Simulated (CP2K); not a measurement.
# PBE/DZVP on K2Te: a test of settings

Which settings matter? One reference run, then one change at a time; some changes are unwise on purpose.

Program: CP2K 2026.2. Level of theory: PBE/DZVP, atoms fixed, no spin polarisation. These are calculated values, not measurements.

**1. The starting structure**

The structure is cubic, space group Fm-3m (No. 225). Conventional cell: a = 8.182 Å, b = 8.182 Å, c = 8.182 Å, α = 90.00°, β = 90.00°, γ = 90.00°. K (site symmetry -43m) has 4 Te at 3.54 Å as nearest neighbours. Te (site symmetry m-3m) is surrounded by 8 K at 3.54 Å.

As a file:

```
CELL_PARAMETERS angstrom
5.78537 0.00000 0.00000
2.89268 5.01027 0.00000
2.89268 1.67009 4.72373
ATOMIC_POSITIONS crystal
K 0.25000 0.25000 0.25000
K 0.75000 0.75000 0.75000
Te 0.00000 0.00000 0.00000
```

**2. The reference run**

A small atomic basis brings errors of its own in gap and pressure, and the grid adds noise to the pressure.

Contents of run.inp:

```
&GLOBAL
 PROJECT run
 RUN_TYPE ENERGY_FORCE
 PRINT_LEVEL LOW
&END GLOBAL
&FORCE_EVAL
 METHOD QS
 STRESS_TENSOR ANALYTICAL
 &DFT
  BASIS_SET_FILE_NAME BASIS_MOLOPT
  POTENTIAL_FILE_NAME GTH_POTENTIALS
  &QS
   EXTRAPOLATION USE_GUESS
  &END QS
  &MGRID
   CUTOFF 500
   REL_CUTOFF 50
  &END MGRID
  &XC
   &XC_FUNCTIONAL PBE
   &END XC_FUNCTIONAL
  &END XC
  &KPOINTS
   SCHEME MONKHORST-PACK 5 5 5
   SYMMETRY F
   FULL_GRID F
  &END KPOINTS
  &SCF
   ADDED_MOS 9
   EPS_SCF 1e-6
   MAX_SCF 80
   &DIAGONALIZATION
   &END DIAGONALIZATION
   &MIXING
    METHOD BROYDEN_MIXING
    ALPHA 0.3
   &END MIXING
   &SMEAR
    METHOD FERMI_DIRAC
    ELECTRONIC_TEMPERATURE [K] 232
   &END SMEAR
   &PRINT
    &ITERATION_INFO
    &END ITERATION_INFO
   &END PRINT
  &END SCF
  &PRINT
   &BAND_STRUCTURE
    FILE_NAME bands.bs
    ADDED_MOS 6
    &KPOINT_SET
     UNITS B_VECTOR
     SPECIAL_POINT 0.00000000 0.00000000 0.00000000
     NPOINTS 0
    &END KPOINT_SET
    &KPOINT_SET
     UNITS B_VECTOR
     SPECIAL_POINT 0.50000000 0.00000000 0.50000000
     NPOINTS 0
    &END KPOINT_SET
    &KPOINT_SET
     UNITS B_VECTOR
     SPECIAL_POINT 0.62500000 0.25000000 0.62500000
     NPOINTS 0
    &END KPOINT_SET
    &KPOINT_SET
     UNITS B_VECTOR
     SPECIAL_POINT 0.37500000 0.37500000 0.75000000
     NPOINTS 0
    &END KPOINT_SET
    &KPOINT_SET
     UNITS B_VECTOR
     SPECIAL_POINT 0.50000000 0.50000000 0.50000000
     NPOINTS 0
    &END KPOINT_SET
    &KPOINT_SET
     UNITS B_VECTOR
     SPECIAL_POINT 0.50000000 0.25000000 0.75000000
     NPOINTS 0
    &END KPOINT_SET
    &KPOINT_SET
     UNITS B_VECTOR
     SPECIAL_POINT 0.00000000 0.00000000 0.50000000
     NPOINTS 0
    &END KPOINT_SET
   &END BAND_STRUCTURE
  &END PRINT
 &END DFT
 &SUBSYS
  &CELL
   A 5.78536523 0.00000000 0.00000000
   B 2.89268262 5.01027326 0.00000000
   C 2.89268262 1.67009109 4.72373093
  &END CELL
  &COORD
   SCALED
   K 0.25000000 0.25000000 0.25000000
   K 0.75000000 0.75000000 0.75000000
   Te 0.00000000 -0.00000000 0.00000000
  &END COORD
  &KIND K
   BASIS_SET DZVP-MOLOPT-SR-GTH
   POTENTIAL GTH-PBE
  &END KIND
  &KIND Te
   BASIS_SET DZVP-MOLOPT-SR-GTH
   POTENTIAL GTH-PBE
  &END KIND
 &END SUBSYS
 &PRINT
  &STRESS_TENSOR
  &END STRESS_TENSOR
  &FORCES
  &END FORCES
 &END PRINT
&END FORCE_EVAL
```

Launch:

```sh
cp2k.psmp -i run.inp
```

Log, shortened:

```text
[...]
 CP2K| version string:                                       CP2K version 2026.2
[...]
                             - Atoms:                                          3
[...]
                             - Spherical basis functions:                     41
[...]
 Number of electrons:                                                         24
[...]
     1 NoMix/Diag. 0.30E+00    0.7     0.94140047       -64.8337605675 -6.48E+01
[...]
    12 Broy./Diag. 0.30E+00    1.0     0.00000070       -64.7919840436  6.93E-07
  *** SCF run converged in    12 steps ***
[...]
  Overlap energy of the core charge distribution:               0.00000000000000
  Self energy of the core charge distribution:               -131.90997763165475
  Core Hamiltonian energy:                                     30.66538451008823
  Hartree energy:                                              47.00186580423551
  Exchange-correlation energy:                                -10.54925672625004
  Electronic entropic energy:                                  -0.00000000000000
  Fermi energy:                                                 0.09173102951275
  Total energy:                                               -64.79198404358105
  Total energy (extrapolated to T->0):                        -64.79198404358105
[...]
 ENERGY| Total FORCE_EVAL ( QS ) energy [hartree]            -64.791981984720522
 FORCES| Atomic forces [hartree/bohr]
 FORCES|   Atom     x               y               z               |f|
 FORCES|      1  1.22693345E-07  7.47718673E-08  3.90116309E-08   1.48883836E-07
 FORCES|      2 -1.22693588E-07 -6.77719324E-08 -4.39104116E-08   1.46883885E-07
 FORCES|      3  1.04707243E-13 -7.00425227E-09  4.90113437E-09   8.54872317E-09
 FORCES| Sum    -1.38096326E-13 -4.31736828E-12  2.35369001E-12
 FORCES| Total atomic force                                       4.91920687E-12
 STRESS| Analytical stress tensor [bar]
 STRESS|                        x                   y                   z
 STRESS|      x        4.73669811052E+03  -1.86754063373E-01  -1.32055040009E-01
 STRESS|      y       -1.86754063373E-01   4.73686988760E+03  -5.98030540128E-02
 STRESS|      z       -1.32055040009E-01  -5.98030540128E-02   4.73696053356E+03
 STRESS| 1/3 Trace                                             4.73684284389E+03
 STRESS| Determinant                                           1.06283764198E+11
[...]
```

It took 15 s on 2 threads of Arm Neoverse V1, shared host; peak memory 0.44 GiB.

Gap 2.14 eV; pressure 0.5 GPa.

**3. Change: REL_CUTOFF = 30**

run.inp: that of step 2 with these lines changed.

```diff
@@ -16,3 +16,3 @@
    CUTOFF 500
-   REL_CUTOFF 50
+   REL_CUTOFF 30
   &END MGRID
```

Launch:

```sh
cp2k.psmp -i run.inp
```

Log, shortened:

```text
[...]
 CP2K| version string:                                       CP2K version 2026.2
[...]
                             - Atoms:                                          3
[...]
                             - Spherical basis functions:                     41
[...]
 Number of electrons:                                                         24
[...]
     1 NoMix/Diag. 0.30E+00    0.7     0.94126770       -64.8380793292 -6.48E+01
[...]
    12 Broy./Diag. 0.30E+00    1.0     0.00000008       -64.7961387035  1.01E-05
  *** SCF run converged in    12 steps ***
[...]
  Overlap energy of the core charge distribution:               0.00000000000000
  Self energy of the core charge distribution:               -131.90997763165475
  Core Hamiltonian energy:                                     30.66814130592752
  Hartree energy:                                              46.99921159987931
  Exchange-correlation energy:                                -10.55351397764695
  Electronic entropic energy:                                  -0.00000000000000
  Fermi energy:                                                 0.09179762766266
  Total energy:                                               -64.79613870349488
  Total energy (extrapolated to T->0):                        -64.79613870349488
[...]
 ENERGY| Total FORCE_EVAL ( QS ) energy [hartree]            -64.796138547061517
 FORCES| Atomic forces [hartree/bohr]
 FORCES|   Atom     x               y               z               |f|
 FORCES|      1 -3.47618649E-04 -2.00693769E-04 -1.41925876E-04   4.25746014E-04
 FORCES|      2  3.47618660E-04  2.00700807E-04  1.41920893E-04   4.25747679E-04
 FORCES|      3 -1.25762790E-12 -7.03936931E-09  5.01057292E-09   8.64051866E-09
 FORCES| Sum     9.42084973E-12 -1.67616804E-12  2.75377203E-11
 FORCES| Total atomic force                                       2.91528384E-11
 STRESS| Analytical stress tensor [bar]
 STRESS|                        x                   y                   z
 STRESS|      x        1.67953319313E+04   5.30638572717E+03   3.75218124245E+03
 STRESS|      y        5.30638572717E+03   1.06680017040E+04   2.16633928190E+03
 STRESS|      z        3.75218124245E+03   2.16633928190E+03   9.13621657978E+03
 STRESS| 1/3 Trace                                             1.21998500717E+04
 STRESS| Determinant                                           1.23695644884E+12
[...]
```

Run time: 14 s. Hardware: 2 threads of Arm Neoverse V1, shared host; peak memory 0.44 GiB.

Against the reference run the gap moves by -0.01 eV and the energy by -37.7 meV/atom.

**4. Change: ELECTRONIC_TEMPERATURE = 50**

run.inp: that of step 3 with these lines changed.

```diff
@@ -16,3 +16,3 @@
    CUTOFF 500
-   REL_CUTOFF 30
+   REL_CUTOFF 50
   &END MGRID
@@ -39,3 +39,3 @@
     METHOD FERMI_DIRAC
-    ELECTRONIC_TEMPERATURE [K] 232
+    ELECTRONIC_TEMPERATURE [K] 50
    &END SMEAR
```

Launch:

```sh
cp2k.psmp -i run.inp
```

Log, shortened:

```text
[...]
 CP2K| version string:                                       CP2K version 2026.2
[...]
                             - Atoms:                                          3
[...]
                             - Spherical basis functions:                     41
[...]
 Number of electrons:                                                         24
[...]
     1 NoMix/Diag. 0.30E+00    0.8     0.94140047       -64.8337605675 -6.48E+01
[...]
    12 Broy./Diag. 0.30E+00    1.0     0.00000070       -64.7919840436  6.93E-07
  *** SCF run converged in    12 steps ***
[...]
  Overlap energy of the core charge distribution:               0.00000000000000
  Self energy of the core charge distribution:               -131.90997763165475
  Core Hamiltonian energy:                                     30.66538451008823
  Hartree energy:                                              47.00186580423549
  Exchange-correlation energy:                                -10.54925672625004
  Electronic entropic energy:                                  -0.00000000000000
  Fermi energy:                                                 0.09173102951275
  Total energy:                                               -64.79198404358108
  Total energy (extrapolated to T->0):                        -64.79198404358108
[...]
 ENERGY| Total FORCE_EVAL ( QS ) energy [hartree]            -64.791981984720508
 FORCES| Atomic forces [hartree/bohr]
 FORCES|   Atom     x               y               z               |f|
 FORCES|      1  1.22693350E-07  7.47718703E-08  3.90116351E-08   1.48883842E-07
 FORCES|      2 -1.22693553E-07 -6.77719107E-08 -4.39104050E-08   1.46883843E-07
 FORCES|      3  1.04650108E-13 -7.00425265E-09  4.90113390E-09   8.54872322E-09
 FORCES| Sum    -9.81979368E-14 -4.29306942E-12  2.36406832E-12
 FORCES| Total atomic force                                       4.90192890E-12
 STRESS| Analytical stress tensor [bar]
 STRESS|                        x                   y                   z
 STRESS|      x        4.73669811053E+03  -1.86754054149E-01  -1.32055040544E-01
 STRESS|      y       -1.86754054149E-01   4.73686988762E+03  -5.98030515681E-02
 STRESS|      z       -1.32055040544E-01  -5.98030515681E-02   4.73696053355E+03
 STRESS| 1/3 Trace                                             4.73684284390E+03
 STRESS| Determinant                                           1.06283764198E+11
[...]
```

It took 15 s on 2 threads of Arm Neoverse V1, shared host; peak memory 0.44 GiB.

Against the reference run the gap moves by 0.00 eV and the energy by 0.0 meV/atom.

**5. Change: CUTOFF = 120**

run.inp: that of step 4 with these lines changed.

```diff
@@ -15,3 +15,3 @@
   &MGRID
-   CUTOFF 500
+   CUTOFF 120
    REL_CUTOFF 50
@@ -39,3 +39,3 @@
     METHOD FERMI_DIRAC
-    ELECTRONIC_TEMPERATURE [K] 50
+    ELECTRONIC_TEMPERATURE [K] 232
    &END SMEAR
```

Launch:

```sh
cp2k.psmp -i run.inp
```

Log, shortened:

```text
[...]
 CP2K| version string:                                       CP2K version 2026.2
[...]
                             - Atoms:                                          3
[...]
                             - Spherical basis functions:                     41
[...]
 Number of electrons:                                                         24
[...]
     1 NoMix/Diag. 0.30E+00    0.5     0.94144187       -64.8337053467 -6.48E+01
[...]
    12 Broy./Diag. 0.30E+00    0.8     0.00000021       -64.7919429622  9.55E-06
  *** SCF run converged in    12 steps ***
[...]
  Overlap energy of the core charge distribution:               0.00000000000000
  Self energy of the core charge distribution:               -131.90997763165475
  Core Hamiltonian energy:                                     30.66553853422210
  Hartree energy:                                              47.00175206671685
  Exchange-correlation energy:                                -10.54925593148512
  Electronic entropic energy:                                  -0.00000000000000
  Fermi energy:                                                 0.09174272359091
  Total energy:                                               -64.79194296220091
  Total energy (extrapolated to T->0):                        -64.79194296220091
[...]
 ENERGY| Total FORCE_EVAL ( QS ) energy [hartree]            -64.791942167428942
 FORCES| Atomic forces [hartree/bohr]
 FORCES|   Atom     x               y               z               |f|
 FORCES|      1  5.95662545E-06  3.44299967E-06  2.42069934E-06   7.29351896E-06
 FORCES|      2 -5.95662740E-06 -3.43599052E-06 -2.42560659E-06   7.29184532E-06
 FORCES|      3  9.26925470E-13 -7.11395225E-09  4.96173623E-09   8.67335828E-09
 FORCES| Sum    -1.01886706E-12 -1.04806143E-10  5.44946092E-11
 FORCES| Total atomic force                                       1.18131402E-10
 STRESS| Analytical stress tensor [bar]
 STRESS|                        x                   y                   z
 STRESS|      x        4.89616108344E+03   1.07631739295E+02   7.61071346049E+01
 STRESS|      y        1.07631739295E+02   4.77183478692E+03   4.39569185479E+01
 STRESS|      z        7.61071346049E+01   4.39569185479E+01   4.74080093485E+03
 STRESS| 1/3 Trace                                             4.80293226840E+03
 STRESS| Determinant                                           1.10671216632E+11
[...]
```

Run time: 11 s. Hardware: 2 threads of Arm Neoverse V1, shared host; peak memory 0.21 GiB.

Against the reference run the gap moves by 0.00 eV and the energy by +0.4 meV/atom.

[end of part 1 of 2]
